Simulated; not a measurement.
A first try at a scan of the Hubbard U of EuBrO, space group P4/nmm, using the program through its Python package.

The script, `plus_u_eubro.py`:
```python
"""DFT+U scan for EuBrO."""

import dft as az
import numpy as np


def count_gap(report):
    # lowest empty less highest filled band, counting bands; zero where they overlap
    return max(report.get("gap_by_band_count_ev") or 0.0, 0.0)

lattice = az.Lattice.of(
    (3.924, 0.0, 0.0),
    (0.0, 3.924, 0.0),
    (0.0, 0.0, 8.015),
)
sites = [
    ("Eu", (0.0, 0.5, 0.145), 7),
    ("Eu", (0.5, 0.0, 0.855), -7),
    ("Br", (0.0, 0.5, 0.66), 0.0),
    ("Br", (0.5, 0.0, 0.34), 0.0),
    ("O", (0.0, 0.0, 0.0), 0.0),
    ("O", (0.5, 0.5, 0.0), 0.0),
]
crystal = az.Crystal(lattice=lattice)
for symbol, position, moment in sites:
    crystal = crystal.atom(symbol, position, moment=moment or None)

calc = (
    crystal.calculation()
    .functional(az.Functional.LDA)
    .basis(470)
    .kpoints(spacing=0.26)
    .occupations("fermi_dirac", width=0.05)
    .spin("collinear", total=18, lock="hard")
    .scf(max_iterations=60)
    .band_table()
)
rows = []
for u in [2.0, 4.0, 6.0, 8.0]:
    r = calc.hubbard("Eu", "f", u_eff=u).run(threads=1).report
    shell = r["hubbard"]["n_scf"]
    rows.append((u, count_gap(r), sum(shell) / len(shell), max(abs(m) for m in r["site_moments_mub"]), r["n_iterations"]))
print("      U_eff eV  gap by band count eV  Eu f occupation (projector)  largest moment muB      iterations")
for row in rows:
    print(f"{str(row[0]):>14s}  {row[1]:20.3f}  {row[2]:27.4f}  {row[3]:18.3f}  {row[4]:14d}")
```

```console
$ python plus_u_eubro.py
RunWarning: the starting moments were not kept: 1 of 6 ended reversed and 1 kept their direction, counting a site from 0.1 of the cell's largest site moment. The largest reversed, site 1 (counted from 0, in the order of the report's site_moments_mub), started with -7.0 μB and closes at +6.6e0 μB in its sphere. The SCF [...]
      U_eff eV  gap by band count eV  Eu f occupation (projector)  largest moment muB      iterations
           2.0                 0.000                       6.9617               6.647              25
           4.0                 0.000                       6.9790               6.669              27
           6.0                 0.000                       6.9887               6.684              39
           8.0                 0.000                       6.9943               6.695              26
```
(Warnings from the package without file and line, shortened, repeats left out.)

The script ran to its end, but the result can't be trusted. Why?

The fault: an unphysical total moment is held. The correction:

```diff
--- before
+++ after
@@ -33,3 +33,3 @@
     .occupations("fermi_dirac", width=0.05)
-    .spin("collinear", total=18, lock="hard")
+    .spin("collinear")
     .scf(max_iterations=60)
```

After the fix:

```console
$ python plus_u_eubro.py
      U_eff eV  gap by band count eV  Eu f occupation (projector)  largest moment muB      iterations
           2.0                 0.000                       6.2798               5.959              46
           4.0                 0.151                       6.1895               5.908              45
           6.0                 0.684                       6.1114               5.866              30
           8.0                 1.464                       6.0663               5.848              31
```

Open f shells: with a Hubbard U, without spin-orbit coupling; the state reached hangs on the start and needn't be the lowest. A gap by band count of zero or less means overlapping bands, a metal. The starting cell is as deposited in a crystallographic database; the results hold for this polymorph, which needn't be the stable one. Levels are Kohn-Sham eigenvalues on this mesh, without spin-orbit coupling. Shell occupations and the effect of U depend on the projectors; a run with no .spin step is spin-unpolarised, and each U may end in a state that isn't the lowest. It ran for 18 min on 1 thread of Arm Neoverse V2 (shared host), peak memory 0.77 GiB.

(Lines on the test bed's own set-up are left out of the output.)
